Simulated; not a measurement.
**LiHg**

```
Li Hg
1.0
     3.28700    0.00000    0.00000
     0.00000    3.28700    0.00000
     0.00000    0.00000    3.28700
Li Hg
1 1
Direct
  0.00000 0.00000 0.00000
  0.50000 0.50000 0.50000
```

Atoms are numbered in the order listed.

The cell is COD entry 9008816, as deposited and not checked against the literature; nothing was relaxed.

No spin–orbit coupling, which matters for the heavy atoms here.

Methods: DFT, PBEsol, all-electron LAPW, scalar-relativistic; DFT, PBEsol, PAW with the program's default frozen-core files, scalar-relativistic.

For LAPW: a Γ-centred 12×12×12 k mesh, Fermi–Dirac smearing of 0.05 eV, basis error target 0.25 meV/atom, no spin polarisation. PAW takes a cutoff of 420 eV at this cell (files made with PBE, cores remade for this functional). The runs share mesh, smearing and spin set-up. Values come from LAPW unless marked.

- Band gap: none: with an odd electron count and no spin polarisation the bands can't all be full, a metal in this set-up (spin order or a larger cell could open a gap)
- Bader charges (from the PAW run): Li1 +0.85, Hg2 -0.85 e
- Pressure at this cell: -1.02 GPa
- Volume per atom: 17.76 Å³

Q: Give the computed value. Density of states at the Fermi level (0.2 eV bin).

A: 0.61 states/eV per cell.

Q: Löwdin charges (with 0.49 e of the cell spilling out of the atomic basis, so their sizes and signs hang on that basis): what does the calculation give?

A: Li1 0.01, Hg2 0.48 e.

Timing: of two timed runs behind this (inputs of 2 atoms), the shorter took 9.8 s of wall time and the longer 11 s, on one thread of Intel Xeon 6975P-C (Granite Rapids). Launch command: `dft run input.yaml --threads 1 --pin off --max-ram 3072MiB --backend cpu --events-out ev --progress --plain --runs-dir out`. The hosts were shared, and the program was a development build.
